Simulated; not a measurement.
VO2, 12 atoms in the cell. The typed cell holds 12 atoms: a = 2.933 Å, b = 7.360 Å, c = 7.415 Å, α = 88.48°, β = 80.02°, γ = 81.12°. The cell comes from a database or a generator and needn't be the stable form of this composition.

* Program: an electronic-structure code
* Task: relaxation of cell and atoms
* Functional: PBE
* Dispersion: D3(BJ)
* Potentials or basis: built-in PAW
* Cutoff: 420 eV (not typed: the program's choice for these potentials)
* k mesh: 9 × 4 × 4
* Occupations: fermi-dirac, width 0.05 eV
* Spin: collinear spin, ferromagnetic start
* Starting moments: [2.0, 2.0, 2.0, 2.0, 0.0, 0.0, 0.0, 0.0, 0.0, 0.0, 0.0, 0.0] μB

Potentials or basis: built-in PAW.

Launch:

```bash
$ dft run input.yaml --threads 2 --pin off --max-ram 5120MiB --backend cpu --events-out ev --progress --plain --runs-dir out
```

Hardware: 2 threads of Intel(R) Xeon(R) 6975P-C (Granite Rapids), with other jobs on the host.

Q: Estimate the wall time of this run.

A: It took 6.4 min on 2 threads of Intel(R) Xeon(R) 6975P-C (Granite Rapids) (shared host), peak memory 1.3 GiB. Counts: scf iterations 144, plane waves 2753, k points 74, bands 66, ion steps 12.
